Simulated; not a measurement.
NbRh: distorted cells

Level of theory: DFT PBE, scalar-relativistic, plane waves, PAW.

Cutoff 420 eV; k points 14×14×12 on the computed 2-atom cell (Γ-centred); Gaussian smearing, width 0.10 eV; no spin polarisation.

Reference cell:

```
CELL_PARAMETERS angstrom
2.84200 0.00000 0.00000
0.00000 2.84200 0.00000
0.00000 0.00000 3.80900
ATOMIC_POSITIONS crystal
Nb 0.00000 0.00000 0.00000
Rh 0.50000 0.50000 0.50000
```

Each variant moves atoms of this cell by the vectors given, if any (Å), and then applies a symmetric strain (tensor components, Cartesian axes). The reference cell isn't relaxed at this level. Energies are per atom at zero smearing, counted from the lowest variant. Pressure is positive in compression.

1. strain (xx yy zz yz xz xy, %) 1.20 1.20 -4.80 0.00 0.00 0.00
2. strain (xx yy zz yz xz xy, %) 0.66 0.66 -5.34 0.00 0.00 0.00
3. strain (xx yy zz yz xz xy, %) -0.91 -0.91 8.09 0.00 0.00 0.00

```tsv
result	ΔE (meV/atom)	P (GPa)
A	23.5	15.43
B	0.0	-6.01
C	50.9	20.31
```

Which variant gave which result?

A is 1, B is 3, C is 2. The pressure falls as the cell grows: from the smallest volume to the largest the variants are 2, 1, 3.

Time and hardware: 3 timed runs behind this (PBE single point; inputs of 2 atoms) needed 12 to 19 s of wall time each, on one thread (processor not recorded). Launch command: `dft run input.yaml --threads 1 --pin off --max-ram 1331MiB --backend cpu --events-out ev --progress --plain --runs-dir out`. The program was a development build.
